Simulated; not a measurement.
**What a change of settings does to a run on PbS**

The cell is COD entry 9000001, as deposited and not checked against the literature; nothing was relaxed. The listed cell was then made from it by scaling, straining or moving an atom.

First run: DFT, PBE, PAW with the program's default frozen-core files, scalar-relativistic.

Command: `dft run input.yaml --threads 1 --pin off --max-ram 2048MiB --backend cpu --events-out ev --progress --plain --runs-dir out` The run took 12 s on 1 thread of Arm Neoverse V1, with other jobs on the host, peak memory 0.42 GiB.

```yaml
crystal:
  lattice:
    - [0.0, 2.965, 2.965]
    - [2.965, 0.0, 2.965]
    - [2.965, 2.965, 0.0]
  atoms:
    - { symbol: Pb, position: [0.0, 0.0, 0.0] }
    - { symbol: S, position: [0.5, 0.5, 0.5119241147] }
kpoints:
  mp_grid: { grid: [8, 8, 8] }
scf:
  occupations: { method: fermi_dirac, width: 0.01 }
hamiltonian:
  xc: pbe
  pseudopotentials: { kind: paw }
output:
  forces: true
  stress: true
  eigenvalues: true
  efg: { contact_densities: true }
  write_density: true
  write_potential: true
  elf: true
  volumetric_format: npy
```

Result: converged; pressure 2.31 GPa; largest force 0.027 eV/Å; gap on the k mesh 0.36 eV; 6 SCF iterations.

Spin–orbit coupling is left out, though it moves levels of the heavy atoms by tenths of an eV or more.

The input is then changed:

```diff
@@ -8,7 +8,8 @@
     - { symbol: S, position: [0.5, 0.5, 0.5119241147] }
 kpoints:
-  mp_grid: { grid: [8, 8, 8] }
+  mp_grid: { grid: [4, 4, 4] }
 scf:
   occupations: { method: fermi_dirac, width: 0.01 }
+  eigensolver: { kind: davidson }
 hamiltonian:
   xc: pbe
```

(1) Predict the outcome of the changed run.

Results:

(1) It converged; energy at zero smearing +6.4 meV/atom from the first run; pressure 2.37 GPa; largest force 0.028 eV/Å; gap on the k mesh 0.36 eV; 6 SCF iterations.
